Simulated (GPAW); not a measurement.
Wanted: an ASE script for a GPAW 26.7.0 run.

* Task: band structure
* Functional: LDA
* Potentials or basis: JTH PAW 2.0, LDA
* Cutoff: 800 eV
* Basis: pw
* k mesh: 10 × 10 × 10
* Occupations: fermi-dirac, width 0.05 eV
* Spin: no spin polarisation
* Maxiter: 150
* Band path: GXWKGLUWLK,UX
* Band points: 100
* Data set: C jth, Si jth

The structure of SiC (Moissanite 3C) lies in POSCAR:

```
SiC
1.0
    0.0000000000      2.1790000000      2.1790000000
    2.1790000000      0.0000000000      2.1790000000
    2.1790000000      2.1790000000      0.0000000000
Si C
1 1
Direct
    0.0000000000      0.0000000000      0.0000000000
    0.7500000000      0.7500000000      0.7500000000
```

These files were run (other wordings do the same):

run.py

```python
from ase.dft.bandgap import bandgap
from ase.io import read, write
from ase.units import GPa
from gpaw import GPAW, PW, setup_paths

setup_paths.insert(0, '.')

atoms = read('POSCAR')

calc = GPAW(mode=PW(800),
            xc='LDA',
            kpts={'size': (10, 10, 10), 'gamma': True},
            occupations={'name': 'fermi-dirac', 'width': 0.05},
            setups={'C': 'jth', 'Si': 'jth'},
            nbands=-7,
            convergence={'density': 1e-05, 'energy': 1e-05},
            maxiter=150,
            txt='gpaw.txt')
atoms.calc = calc
energy = atoms.get_potential_energy()
forces = atoms.get_forces()
stress = atoms.get_stress()
calc.write('gs.gpw')
write('result.traj', atoms)
print(f'Energy: {energy:.6f} eV')
print('Forces (eV/A):')
print(forces.round(4))
print('Stress (GPa):', (stress / GPa).round(3))
print('Fermi level:', round(calc.get_fermi_level(), 4), 'eV')
print(f'Gap: {bandgap(calc)[0]:.4f} eV, direct: {bandgap(calc, direct=True)[0]:.4f} eV')

path = atoms.cell.bandpath('GXWKGLUWLK,UX', npoints=100, eps=1e-4)
bs_calc = calc.fixed_density(kpts=path, symmetry='off', nbands=-15,
                             convergence={'bands': 'CBM+6.0', 'eigenstates': 1e-6}, txt='bands.txt')
bs = bs_calc.band_structure()
bs.write('bs.json')
print(f'Gap on the path: {bandgap(bs_calc)[0]:.4f} eV')
```

Potentials or basis: JTH PAW 2.0, LDA, pw.

Command:

```sh
$ OMP_NUM_THREADS=1 python run.py
```

It gave:

```yaml
Pressure: -4.8 GPa
Band_gap_on_the_k_mesh: 1.31 eV, indirect (least direct gap 4.53 eV)
Band_gap_along_the_path: 1.31 eV, indirect (least direct gap 4.53 eV)
```

Caveat: the program truncates these outside data sets.

Wall time 47 s on 1 thread of Intel(R) Xeon(R) 6975P-C (Granite Rapids), with other jobs on the host, peak memory 0.2 GiB.
